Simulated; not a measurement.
Crystal: SnS.

```xyz
2
Lattice="0.0000 3.2651 3.2651 3.2651 0.0000 3.2651 3.2651 3.2651 0.0000" Properties=species:S:1:pos:R:3 pbc="T T T"
Sn    0.0000    0.0000    0.0000
S     1.6326    1.6326    1.6326
```

Measurements of this composition are mostly on another form, of space group No. 62.

Base run:

```yaml
Program: an electronic-structure code
Functional: HSE03
Potentials_or_basis: built-in PAW
Cutoff: "420 eV (not typed: the program's choice for these potentials)"
k_mesh: 4 × 4 × 4
Occupations: fermi-dirac, width 0.05 eV
Spin: no spin polarisation
```

Its results: band gap on the k mesh 0.43 eV, indirect (least direct gap 1.04 eV); pressure -0.7 GPa.

After a change of settings the same cell gave: band gap on the k mesh 2.24 eV, indirect (least direct gap 3.00 eV); pressure -1.2 GPa. Which change was it?
A. functional from HSE03 to r2SCANh; cutoff from 420 eV (not typed: the program's choice for these potentials) to 500 eV (not typed: the program's choice for these potentials)
B. functional from HSE03 to HSE06
C. functional from HSE03 to r2SCAN0; cutoff from 420 eV (not typed: the program's choice for these potentials) to 500 eV (not typed: the program's choice for these potentials)
D. functional from HSE03 to r2SCAN50; cutoff from 420 eV (not typed: the program's choice for these potentials) to 500 eV (not typed: the program's choice for these potentials)

D.

Caveats: spin-orbit coupling is left out, which moves the levels of the heavy elements; the PAW data sets come from PBE, with cores solved anew for the run's functional, which leaves a small shift of forces and pressure; the thresholds are loose for stress.

Cost: 10 timed runs behind this (inputs of 2 atoms) took 39 s to 1.8 min of wall time each (median 43 s), on 2 threads of AMD EPYC 7R13 (Zen 3) or Arm Neoverse V1, plus one NVIDIA H100 GPU for 9 of the runs. For example: HSE06 band structure, 39 s on one NVIDIA H100 GPU, with 2 threads; r2SCANh band structure, 63 s on one NVIDIA H100 GPU, with 2 threads. Each time covers all that its run computed. The hosts were shared with other jobs. The program was a development build.
